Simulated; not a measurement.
A run of the program is set up as follows.

File input.yaml:

```yaml
crystal:
  lattice:
    - [2.3988000139, 1.3849478338, 4.4627087]
    - [-2.3988000139, 1.3849478338, 4.4627087]
    - [0.0, -2.7698956675, 4.4627087]
  atoms:
    - { symbol: Al, position: [0.69319815, 0.69319815, 0.69319815] }
    - { symbol: Al, position: [0.30680185, 0.30680185, 0.30680185] }
    - { symbol: Al, position: [0.5, 0.5, 0.5] }
    - { symbol: Al, position: [0.0, 0.0, 0.0] }
    - { symbol: O, position: [0.10797252, 0.39603771, 0.72036147] }
    - { symbol: O, position: [0.27963853, 0.89202748, 0.60396229] }
    - { symbol: O, position: [0.60396229, 0.27963853, 0.89202748] }
    - { symbol: O, position: [0.39603771, 0.72036147, 0.10797252] }
    - { symbol: O, position: [0.72036147, 0.10797252, 0.39603771] }
    - { symbol: O, position: [0.89202748, 0.60396229, 0.27963853] }
hamiltonian:
  xc: blyp
  pseudopotentials: { kind: paw }
kpoints:
  mp_grid: { grid: [5, 5, 5] }
  band_path:
    path:
      - [[0.0, 0.0, 0.0], [0.5, 0.0, 0.0], [0.5, 0.2308730922, -0.2308730922]]
      - [[0.7691269078, 0.5, 0.2308730922], [0.5, 0.5, 0.5], [0.0, 0.0, 0.0], [0.3654365461, 0.0, -0.3654365461]]
      - [[0.6345634539, 0.3654365461, 0.0], [0.5, 0.5, 0.0], [0.6345634539, 0.6345634539, 0.2308730922], [0.5, 0.5, 0.5]]
      - [[0.5, 0.0, 0.0], [0.7691269078, 0.3654365461, 0.3654365461]]
    npoints: 10
scf:
  occupations: { method: fermi_dirac, width: 0.05 }
  n_extra_bands: 25
output:
  forces: true
  stress: true
  eigenvalues: true
  fatbands: false
  write_density: true
  write_potential: true
  elf: true
  volumetric_format: npy
```

Potentials or basis: built-in PAW.

Command:

```bash
$ dft run input.yaml --threads 4 --pin off --max-ram 11264MiB --backend cpu --events-out ev --progress --plain --runs-dir out
```

(1) Predict the band gap along the path.

(2) Estimate the pressure.

Results:

(1) 6.30 eV, indirect (least direct gap 6.32 eV).

(2) 11.6 GPa.

Caveat: the pressure holds a Pulay correction of +1.0 GPa for the finite cutoff; the PAW data sets come from PBE, with cores solved anew for the run's functional, which leaves a small shift of forces and pressure.

Run time: a run of the BLYP band structure behind this (10 atoms in its input) needed 4.4 s of wall time on 4 threads of Arm Neoverse V2, with a peak memory of 0.5 GiB. The host was shared, so the time is rough. The program was a development build.
